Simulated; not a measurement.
**TiZn2O4: Electrostatic potentials at the Zn nuclei**

Cell: a computed structure from the Materials Project (it need not be an observed phase), taken as it stands.

```cif
data_TiZn2O4
_symmetry_space_group_name_H-M 'P4_322'
_symmetry_Int_Tables_number 95
_cell_length_a 6.0850
_cell_length_b 6.0850
_cell_length_c 8.4702
_cell_angle_alpha 90.000
_cell_angle_beta 90.000
_cell_angle_gamma 90.000
loop_
_atom_site_label
_atom_site_type_symbol
_atom_site_symmetry_multiplicity
_atom_site_Wyckoff_symbol
_atom_site_fract_x
_atom_site_fract_y
_atom_site_fract_z
Ti Ti 4 b 0.2386 0.5000 0.2500
Zn5 Zn 4 a 0.0000 0.2432 0.0000
Zn7 Zn 4 c 0.2538 0.2538 0.6250
O13 O 8 d 0.5158 0.7337 0.7331
O15 O 8 d 0.7343 0.9744 0.4986
```

One atom of each set is listed.

All values are calculated (DFT, PBE, plane waves and PAW, scalar-relativistic, 420 eV cutoff, Γ-centred 4×4×3 k-points, Fermi–Dirac smearing 0.02 eV), not measured.

The potential at a nucleus is that of all electrons and the other nuclei. A higher potential binds the core electrons more strongly, so differences between sites of one element are the initial-state part of core-level shifts.

Task: Rank the Zn sites by the potential at the nucleus, lowest first, and give each against the lowest.
A. Zn5: 6 O at 2.09–2.19 Å
B. Zn7: 4 O at 2.00 Å

Result: A (0.00 V), B (0.21 V).

The run behind this (28 atoms in its input) needed 1.9 min (wall time) on one thread of Arm Neoverse V2. The command was `dft run input.yaml --threads 1 --pin off --max-ram 2560MiB --backend cpu --events-out ev --progress --plain --runs-dir out`. The host was shared, so the time is rough. The program was a development build.
